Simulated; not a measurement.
**MgZnO$_{2}$: input, output and frames of a trajectory**

Computed with an electronic-structure code, DFT PBE, scalar-relativistic, plane waves, PAW. The runs took a 420 eV cutoff, a Γ-centred 3×3×3 mesh and Fermi–Dirac smearing (0.069 eV). The mesh is coarse. No spin polarisation.

16 atoms, starting at 1.02 times the perfect crystal's volume (space group R-3m, the cell as given, not relaxed at this level); Langevin thermostat at 800 K (friction 0.02 fs⁻¹), fixed cell; 44 steps of 4 fs. The run is short and not equilibrated. The time step is on the long side.

Self-consistency was reached.

Command:
```bash
dft run input.yaml --threads 4 --pin off --max-ram 5120MiB --backend cpu --events-out ev --progress --plain --runs-dir out
```

Input:
```yaml
crystal:
  lattice:
    - [0.0, 3.5377542466, 4.9792291184]
    - [-3.0637850499, -1.7688771233, 4.9792291184]
    - [3.0637850499, -1.7688771233, 4.9792291184]
  atoms:
    - { symbol: Mg, position: [0.0, 0.0, 0.0] }
    - { symbol: Mg, position: [0.0, 0.5, 0.5] }
    - { symbol: Mg, position: [0.5, 0.5, 0.0] }
    - { symbol: Mg, position: [0.5, 0.0, 0.5] }
    - { symbol: Zn, position: [0.5, 0.5, 0.5] }
    - { symbol: Zn, position: [0.5, 0.0, 0.0] }
    - { symbol: Zn, position: [0.0, 0.0, 0.5] }
    - { symbol: Zn, position: [0.0, 0.5, 0.0] }
    - { symbol: O, position: [0.252913, 0.252913, 0.252913] }
    - { symbol: O, position: [0.252913, 0.752913, 0.752913] }
    - { symbol: O, position: [0.752913, 0.752913, 0.252913] }
    - { symbol: O, position: [0.752913, 0.252913, 0.752913] }
    - { symbol: O, position: [0.747087, 0.747087, 0.747087] }
    - { symbol: O, position: [0.747087, 0.247087, 0.247087] }
    - { symbol: O, position: [0.247087, 0.247087, 0.747087] }
    - { symbol: O, position: [0.247087, 0.747087, 0.247087] }
basis:
  ecutwfc: 420
kpoints:
  mp_grid: { grid: [3, 3, 3], shift: [0.0, 0.0, 0.0] }
hamiltonian:
  xc: pbe
scf:
  occupations: { method: fermi_dirac, width: 0.0689 }
  lower_state_search: "off"
  convergence: { dr2_threshold: 1.0e-07 }
output:
  forces: true
  stress: true
md:
  timestep: 4.0
  n_steps: 44
  ensemble: nvt_langevin
  temperature: 800.0
  initial_velocities: maxwell_boltzmann
  seed: 39109
  friction: 0.02
```

Output (its end):
```
...
md step    44: t =   176.00 fs T =   570.9 K  F+E_penalty+E_count = -25521.24974455 eV  E_kin = 1.180634 eV  P_inst = 1.3325 GPa (7 SCF iters)
SCF converged after 7 iterations
Free energy (F): -25521.249745 eV
Harris-Foulkes:  -25521.249745 eV  (|F-HF|=5.17e-8)
Internal energy: -25521.249744 eV  (E = F + TS)
E sigma→0 (E₀):  -25521.249744 eV
Entropy (-TS):   -0.000000 eV (-0.000 meV/atom)
Fermi energy:    9.470166 eV
--- Per-component energies (eV) ---
  E_band       = -954.803879
  E_kinetic    = 2240.835282
  E_local      = -13714.254105  (includes V_loc(G=0)·N_el)
  E_nonlocal   = 3247.467782
  E_hartree    = 5204.683863
  E_xc         = -1258.222489
  E_vxc        = -1115.901255  (∫ρ·V_xc dr)
  E_paw        = -9768.075916  (= ΣΔE_a)
  E_vpaw       = -2022.338889  (= ΣTr[D̂ρ^β])
  E_aug_tail   = 0.018048  (compensation charges beyond the density's cutoff)
  E_ewald      = -11473.702210
  E_smearing   = -0.000000  (= −TS)
  E_closure    = -0.000000  (closes the sum)
  Σ components = -25521.249745   (vs F -25521.249745, Δ=0.00e0)
--- Forces (eV/Å), atoms counted from 1 ---
  atom   1  Mg    -0.63410192    -0.87071490    -0.35277588
  atom   2  Mg     0.98322318     0.10047090    -0.05179651
  atom   3  Mg     0.52755524     0.89789629    -0.13543385
  atom   4  Mg    -0.89771569    -0.44771994    -0.75600973
  atom   5  Zn    -0.60269733    -0.59207575    -0.57081476
  atom   6  Zn     0.51144346    -1.28234704    -0.12229151
  atom   7  Zn    -0.33789078     0.49923717     0.52912228
  atom   8  Zn     0.01418556     0.62342162     0.18971736
  atom   9  O      1.29543757    -1.05967272    -0.29277080
  atom  10  O     -1.15672801     1.01706142    -1.32073971
  atom  11  O      1.73755848     0.12406794     0.06071932
  atom  12  O     -0.57945295     0.69417008     0.32400379
  atom  13  O     -1.44918630    -0.01623138     0.53508560
  atom  14  O      0.09137723    -0.24192248     0.46657675
  atom  15  O     -1.29044996     0.90268798     0.88067950
  atom  16  O      1.78751387    -0.34842245     0.61698327
  max |Σ_I F_I| component: 2.55e-4 eV/Å
--- Stress (GPa, compression-positive) ---
        1.996649      -0.043026      -1.115072
       -0.043025      -0.729990       1.246810
       -1.115071       1.246811       0.394343
  P = ⅓ Tr σ = 0.5537 GPa (5.537 kbar)
--- MD trajectory: 44 steps, t = 0.0 → 176.0 fs ---
  final state: T = 570.9 K   F+E_penalty+E_count = -25521.24974455 eV   E_kin = 1.180634 eV
```

Frames along the run (Å, eV/Å; dE is the potential energy from the first frame):

```xyz
16
Lattice="0.000 3.538 4.979 -3.064 -1.769 4.979 3.064 -1.769 4.979" Properties=species:S:1:pos:R:3:forces:R:3 pbc="T T T" time_fs=0.00 dE_eV=0.0000 T_K=750
Mg    0.000    0.000    0.000    0.000    0.000    0.000
Mg    0.000   -1.769    4.979    0.000    0.000    0.000
Mg   -1.532    0.884    4.979    0.000    0.000    0.000
Mg    1.532    0.884    4.979    0.000    0.000    0.000
Zn    0.000    0.000    7.469    0.000    0.000    0.000
Zn    0.000    1.769    2.490    0.000    0.000    0.000
Zn    1.532   -0.884    2.490    0.000    0.000    0.000
Zn   -1.532   -0.884    2.490    0.000    0.000    0.000
O     0.000    0.000    3.778    0.000    0.000   -0.094
O     0.000   -1.769    8.757    0.000    0.000   -0.094
O    -1.532    0.884    8.757    0.000    0.000   -0.094
O     1.532    0.884    8.757    0.000    0.000   -0.094
O     0.000    0.000   11.160    0.000    0.000    0.094
O     0.000    1.769    6.181    0.000    0.000    0.094
O     1.532   -0.884    6.181    0.000    0.000    0.094
O    -1.532   -0.884    6.181    0.000    0.000    0.094
16
Lattice="0.000 3.538 4.979 -3.064 -1.769 4.979 3.064 -1.769 4.979" Properties=species:S:1:pos:R:3:forces:R:3 pbc="T T T" time_fs=12.00 dE_eV=0.6422 T_K=614
Mg    0.036    0.020    0.102    0.159   -0.232   -0.646
Mg    0.066   -1.756    4.869   -1.008   -0.460    0.813
Mg   -1.562    0.894    4.905    0.062   -0.214    0.658
Mg    1.427    0.854    5.043    1.068    0.610   -0.739
Zn    0.043   -0.048    7.448   -0.679    0.382    0.282
Zn   -0.028    1.772    2.438    0.604    0.289    0.532
Zn    1.588   -0.857    2.542    0.078   -0.251   -0.483
Zn   -1.516   -0.876    2.480   -0.179   -0.659    0.043
O     0.095   -0.064    3.785   -1.164    0.585   -0.614
O    -0.093   -1.851    8.825    0.929    0.675   -0.127
O    -1.614    0.942    8.732    0.602   -0.209   -0.108
O     1.474    0.870    8.798    0.234   -0.513   -0.582
O    -0.010   -0.092   11.212    0.151    0.585   -0.329
O     0.044    1.773    6.081   -0.880    0.257    1.031
O     1.487   -0.835    6.177    0.465   -0.948    0.580
O    -1.433   -0.904    6.234   -0.440    0.101   -0.311
16
Lattice="0.000 3.538 4.979 -3.064 -1.769 4.979 3.064 -1.769 4.979" Properties=species:S:1:pos:R:3:forces:R:3 pbc="T T T" time_fs=28.00 dE_eV=1.4744 T_K=569
Mg    0.014    0.022    0.227    0.703   -0.608   -1.392
Mg    0.110   -1.732    4.767   -1.207   -1.400    1.547
Mg   -1.584    0.809    4.828    0.464    0.149    1.408
Mg    1.421    0.879    5.018    1.236    0.490   -0.752
Zn    0.016   -0.061    7.399   -0.415    0.709    0.360
Zn   -0.063    1.764    2.403    0.640    0.681    0.940
Zn    1.662   -0.819    2.573    0.417   -0.512   -0.515
Zn   -1.495   -0.898    2.459   -0.352   -0.870   -0.092
O     0.072   -0.132    3.745   -0.500    1.260   -0.936
O    -0.050   -1.881    8.967   -0.262    0.355   -0.947
O    -1.702    0.991    8.659    0.938   -0.912    0.659
O     1.394    0.700    8.769    0.379    0.538   -1.089
O     0.118   -0.102   11.265   -0.889    0.702   -0.654
O     0.016    1.715    6.022   -0.606    0.399    1.210
O     1.520   -0.842    6.162    0.243   -0.882    0.514
O    -1.338   -0.972    6.230   -0.789   -0.097   -0.260
16
Lattice="0.000 3.538 4.979 -3.064 -1.769 4.979 3.064 -1.769 4.979" Properties=species:S:1:pos:R:3:forces:R:3 pbc="T T T" time_fs=40.00 dE_eV=1.3154 T_K=705
Mg    0.031    0.007    0.265    0.470   -0.635   -1.570
Mg    0.101   -1.759    4.759   -0.618   -1.077    1.068
Mg   -1.562    0.777    4.852    0.003    0.059    0.888
Mg    1.480    0.904    4.919    0.258    0.441    0.156
Zn   -0.034   -0.026    7.361   -0.135    0.304    0.120
Zn   -0.103    1.784    2.388    0.349    0.817    0.836
Zn    1.686   -0.773    2.559    0.384   -0.849   -0.415
Zn   -1.447   -0.935    2.434   -0.800   -0.645   -0.054
O    -0.028   -0.126    3.614    0.524    0.502    0.760
O    -0.088   -1.923    8.962   -0.247    0.279   -0.421
O    -1.724    0.931    8.645    0.787   -0.948    0.927
O     1.339    0.566    8.679    0.354    1.436   -0.356
O     0.156   -0.019   11.239   -1.326   -0.012   -0.682
O    -0.027    1.691    6.106    0.467   -0.163   -0.256
O     1.547   -0.943    6.221   -0.351    0.086   -0.559
O    -1.404   -1.008    6.213   -0.119    0.405   -0.443
16
Lattice="0.000 3.538 4.979 -3.064 -1.769 4.979 3.064 -1.769 4.979" Properties=species:S:1:pos:R:3:forces:R:3 pbc="T T T" time_fs=56.00 dE_eV=1.5214 T_K=674
Mg    0.052    0.009    0.218   -0.323   -0.739   -1.018
Mg    0.081   -1.868    4.846   -0.121    0.209    0.199
Mg   -1.541    0.789    4.932   -0.426   -0.182   -0.507
Mg    1.506    0.969    4.854   -0.171   -1.168    1.123
Zn   -0.126    0.049    7.350    0.159   -0.904    0.063
Zn   -0.171    1.831    2.383    0.431    0.019    0.259
Zn    1.761   -0.750    2.558   -0.346   -0.669   -0.375
Zn   -1.370   -0.979    2.431   -1.439   -0.114   -0.249
O    -0.036   -0.205    3.548    0.876    0.525    1.668
O    -0.140   -1.940    8.974    0.640    0.332   -0.325
O    -1.674    0.783    8.783    0.014    0.807   -0.930
O     1.359    0.525    8.507    0.212    1.277    1.660
O    -0.016    0.078   11.109    0.053   -0.898    0.373
O    -0.088    1.590    6.147    0.202    0.696   -1.388
O     1.525   -1.000    6.231   -0.282   -0.216   -0.833
O    -1.504   -1.022    6.158    0.522    1.025    0.279
16
Lattice="0.000 3.538 4.979 -3.064 -1.769 4.979 3.064 -1.769 4.979" Properties=species:S:1:pos:R:3:forces:R:3 pbc="T T T" time_fs=68.00 dE_eV=1.6321 T_K=595
Mg    0.045   -0.001    0.094   -0.447   -0.946   -0.062
Mg    0.036   -1.949    4.909    0.170    1.727   -0.890
Mg   -1.592    0.806    5.013   -0.030    0.075   -1.334
Mg    1.501    0.921    4.899   -0.411   -1.776    0.891
Zn   -0.176    0.078    7.327    1.044   -0.683    0.638
Zn   -0.173    1.840    2.399   -0.011   -0.548    0.271
Zn    1.804   -0.727    2.560   -0.829   -0.486   -0.257
Zn   -1.363   -1.002    2.438   -0.725    0.451   -0.293
O    -0.006   -0.256    3.560    0.691    0.620    0.900
O    -0.079   -1.914    8.987    0.314    0.405   -1.054
O    -1.630    0.710    8.850   -0.165    1.545   -2.018
O     1.418    0.642    8.571    0.040    0.493    0.782
O    -0.106    0.091   11.024    0.574   -1.685    1.912
O    -0.042    1.571    6.064   -0.578    1.089   -0.319
O     1.446   -0.999    6.186    0.436   -0.223   -0.115
O    -1.520   -0.913    6.091   -0.073   -0.056    0.948
16
Lattice="0.000 3.538 4.979 -3.064 -1.769 4.979 3.064 -1.769 4.979" Properties=species:S:1:pos:R:3:forces:R:3 pbc="T T T" time_fs=80.00 dE_eV=1.4224 T_K=741
Mg    0.038   -0.059   -0.029   -0.627   -0.711    0.400
Mg   -0.002   -1.902    4.890    0.283    0.548   -0.191
Mg   -1.649    0.787    5.044    0.702    1.457   -1.727
Mg    1.542    0.782    4.987   -1.266    0.026   -0.267
Zn   -0.222    0.075    7.326    1.592   -0.055    0.660
Zn   -0.155    1.832    2.403   -0.471   -0.730    0.767
Zn    1.845   -0.707    2.562   -1.387   -0.724   -0.403
Zn   -1.387   -1.013    2.434    0.080    0.704   -0.299
O     0.041   -0.281    3.578    0.163    0.824    0.162
O    -0.035   -1.834    8.944    0.373   -0.244   -1.102
O    -1.606    0.738    8.766    0.014    0.484   -0.763
O     1.472    0.761    8.733    0.393   -0.218   -0.304
O    -0.159   -0.032   11.080    0.841    0.415    1.142
O    -0.014    1.603    6.012   -0.807    0.794    0.355
O     1.413   -0.944    6.124    0.465   -0.608    0.659
O    -1.550   -0.785    6.091   -0.349   -1.963    0.911
16
Lattice="0.000 3.538 4.979 -3.064 -1.769 4.979 3.064 -1.769 4.979" Properties=species:S:1:pos:R:3:forces:R:3 pbc="T T T" time_fs=96.00 dE_eV=1.7436 T_K=665
Mg    0.056   -0.140   -0.042   -0.474    0.193    0.547
Mg   -0.037   -1.858    4.847    0.378    0.267    0.466
Mg   -1.661    0.857    4.966    0.625   -0.017   -0.236
Mg    1.539    0.636    5.139   -0.892    1.499   -1.411
Zn   -0.269    0.074    7.369    1.486   -0.201   -0.032
Zn   -0.127    1.779    2.447   -0.378   -1.043    0.915
Zn    1.875   -0.727    2.571   -2.378   -1.051   -1.195
Zn   -1.417   -1.007    2.436    0.320    1.099   -0.554
O     0.125   -0.278    3.570   -0.383    1.148    0.305
O    -0.030   -1.775    8.769    1.321    0.701    1.210
O    -1.596    0.895    8.615    0.096   -0.289    0.712
O     1.544    0.797    8.972   -0.155   -0.356   -1.770
O    -0.164   -0.127   11.254    0.568    0.828   -0.745
O    -0.026    1.672    6.008   -0.153   -0.612    0.699
O     1.477   -0.953    6.104   -0.040   -1.371    1.541
O    -1.586   -0.830    6.134    0.059   -0.794   -0.452
16
Lattice="0.000 3.538 4.979 -3.064 -1.769 4.979 3.064 -1.769 4.979" Properties=species:S:1:pos:R:3:forces:R:3 pbc="T T T" time_fs=108.00 dE_eV=1.5598 T_K=617
Mg    0.007   -0.196    0.032    0.252    0.912   -0.212
Mg   -0.028   -1.825    4.849   -0.036   -0.331    0.485
Mg   -1.631    0.854    4.894    0.061   -0.413    0.566
Mg    1.437    0.607    5.164    0.552    0.883   -0.808
Zn   -0.273    0.044    7.402    0.914    0.029    0.438
Zn   -0.113    1.718    2.498   -0.018   -0.137    0.432
Zn    1.874   -0.747    2.577   -1.711   -1.147   -0.904
Zn   -1.388   -0.961    2.405   -0.299    0.351   -0.108
O     0.141   -0.198    3.581   -0.073    0.856    1.024
O     0.058   -1.755    8.699    0.347    0.734    1.402
O    -1.599    1.028    8.634    0.405   -0.944    0.442
O     1.537    0.797    8.947   -0.320    0.073   -1.568
O    -0.164   -0.150   11.286    0.291    0.189   -1.103
O    -0.037    1.663    5.985   -0.210   -1.340    1.054
O     1.550   -1.069    6.213   -0.424    0.261   -0.159
O    -1.581   -0.921    6.211    0.269    0.023   -0.980
16
Lattice="0.000 3.538 4.979 -3.064 -1.769 4.979 3.064 -1.769 4.979" Properties=species:S:1:pos:R:3:forces:R:3 pbc="T T T" time_fs=120.00 dE_eV=1.4304 T_K=706
Mg   -0.047   -0.203    0.105    0.781    0.856   -0.808
Mg   -0.039   -1.809    4.898    0.037   -0.932    0.327
Mg   -1.569    0.822    4.852   -0.453    0.072    0.868
Mg    1.358    0.608    5.083    2.201    0.833   -0.028
Zn   -0.228   -0.001    7.442    0.565    0.053    0.764
Zn   -0.111    1.682    2.547    0.237    0.799   -0.464
Zn    1.842   -0.795    2.546   -0.094   -0.994   -0.130
Zn   -1.361   -0.964    2.380   -0.750   -0.580    0.777
O     0.193   -0.059    3.624   -0.784   -0.533    0.886
O     0.098   -1.731    8.795   -1.188   -0.384   -0.420
O    -1.571    1.082    8.730    0.287   -0.751   -0.442
O     1.556    0.804    8.809   -0.353    0.365   -0.535
O    -0.157   -0.161   11.140    0.177    0.289    0.154
O    -0.058    1.560    5.992   -0.497   -0.220    1.071
O     1.543   -1.133    6.266   -0.574    0.873   -0.962
O    -1.597   -0.975    6.294    0.406    0.255   -1.059
16
Lattice="0.000 3.538 4.979 -3.064 -1.769 4.979 3.064 -1.769 4.979" Properties=species:S:1:pos:R:3:forces:R:3 pbc="T T T" time_fs=136.00 dE_eV=1.2050 T_K=748
Mg   -0.078   -0.202    0.099    0.561    0.880   -0.416
Mg   -0.078   -1.826    4.974    0.063   -0.289    0.046
Mg   -1.547    0.784    4.833   -0.787   -0.252    0.665
Mg    1.438    0.669    5.002    1.340    0.710    0.977
Zn   -0.124   -0.040    7.520    0.044   -0.348    0.143
Zn   -0.126    1.706    2.574    0.705    0.092   -0.760
Zn    1.786   -0.901    2.484   -0.114   -0.429    0.454
Zn   -1.364   -1.009    2.378   -0.620    0.141    0.333
O     0.158   -0.018    3.811   -1.896   -0.571   -0.997
O    -0.058   -1.777    8.867    0.143   -0.323   -0.434
O    -1.579    1.095    8.693   -0.268   -0.998    0.196
O     1.498    0.879    8.709    0.158   -0.308    0.157
O    -0.123   -0.117   11.012    0.135   -0.072    0.757
O    -0.137    1.439    6.100    0.292    1.394   -0.063
O     1.379   -1.081    6.287    0.940   -0.062   -0.187
O    -1.566   -1.067    6.335   -0.696    0.435   -0.873
16
Lattice="0.000 3.538 4.979 -3.064 -1.769 4.979 3.064 -1.769 4.979" Properties=species:S:1:pos:R:3:forces:R:3 pbc="T T T" time_fs=148.00 dE_eV=1.2297 T_K=610
Mg   -0.075   -0.145    0.078    0.229   -0.048   -0.048
Mg   -0.124   -1.875    4.994    0.387    0.833   -0.345
Mg   -1.615    0.742    4.868    0.579   -0.057    0.837
Mg    1.597    0.669    5.017   -1.877    0.443    0.387
Zn   -0.041   -0.078    7.564   -0.307   -0.146   -0.639
Zn   -0.117    1.738    2.553    0.846   -0.704    0.015
Zn    1.759   -0.966    2.463   -0.928    0.197    0.271
Zn   -1.398   -1.054    2.411   -0.080    0.585    0.212
O    -0.002   -0.054    3.889   -0.498    0.250   -0.957
O    -0.127   -1.865    8.844    1.054    0.049   -0.116
O    -1.593    1.000    8.709   -0.564   -1.075    0.470
O     1.474    0.913    8.663    0.290   -0.788    0.332
O    -0.045   -0.033   11.033   -0.167   -1.209    0.384
O    -0.173    1.444    6.209    0.836    1.313   -0.831
O     1.340   -1.099    6.212    1.530    0.283    0.439
O    -1.528   -1.048    6.323   -1.330    0.073   -0.412
16
Lattice="0.000 3.538 4.979 -3.064 -1.769 4.979 3.064 -1.769 4.979" Properties=species:S:1:pos:R:3:forces:R:3 pbc="T T T" time_fs=164.00 dE_eV=1.1667 T_K=601
Mg   -0.043   -0.127    0.067   -0.359   -0.708    0.010
Mg   -0.186   -1.863    5.016    0.929    0.734   -0.602
Mg   -1.642    0.662    5.001    1.415    0.292   -0.053
Mg    1.667    0.700    5.076   -2.160    0.133   -0.383
Zn    0.038   -0.083    7.598   -0.550   -0.202   -0.748
Zn   -0.101    1.742    2.538    0.654   -1.237    0.467
Zn    1.696   -1.004    2.447   -0.978    0.368    0.687
Zn   -1.463   -1.070    2.410    0.328    0.623    0.799
O    -0.169   -0.132    3.844    0.294    0.036   -0.375
O    -0.078   -1.971    8.903    0.109    0.800   -0.985
O    -1.704    0.812    8.778    0.855   -0.625    0.274
O     1.497    0.820    8.643   -0.117   -0.194    0.292
O     0.129   -0.020   11.083   -1.482   -0.745    0.247
O    -0.084    1.549    6.264    0.972    0.042   -0.591
O     1.468   -1.123    6.117   -0.010    0.903    0.816
O    -1.633   -1.024    6.295    0.101   -0.223    0.145
16
Lattice="0.000 3.538 4.979 -3.064 -1.769 4.979 3.064 -1.769 4.979" Properties=species:S:1:pos:R:3:forces:R:3 pbc="T T T" time_fs=176.00 dE_eV=1.4727 T_K=571
Mg   -0.035   -0.136    0.043   -0.634   -0.871   -0.353
Mg   -0.187   -1.838    4.986    0.983    0.100   -0.052
Mg   -1.595    0.601    5.046    0.528    0.898   -0.135
Mg    1.632    0.749    5.093   -0.898   -0.448   -0.756
Zn    0.077   -0.069    7.607   -0.603   -0.592   -0.571
Zn   -0.088    1.744    2.542    0.511   -1.282   -0.122
Zn    1.594   -1.016    2.461   -0.338    0.499    0.529
Zn   -1.484   -1.072    2.431    0.014    0.623    0.190
O    -0.267   -0.102    3.800    1.295   -1.060   -0.293
O     0.033   -2.017    8.856   -1.157    1.017   -1.321
O    -1.736    0.667    8.802    1.738    0.124    0.061
O     1.538    0.735    8.647   -0.579    0.694    0.324
O     0.168   -0.061   11.055   -1.449   -0.016    0.535
O     0.034    1.557    6.198    0.091   -0.242    0.467
O     1.547   -1.121    6.055   -1.290    0.903    0.881
O    -1.798   -1.044    6.242    1.788   -0.348    0.617
```

Wall times with 16 atoms in the input: PBE single point, 2.4 s; PBE dynamics run, 1.8 min. They ran on 4 threads (processor not recorded). Each time covers all that its run computed. The program was a development build.
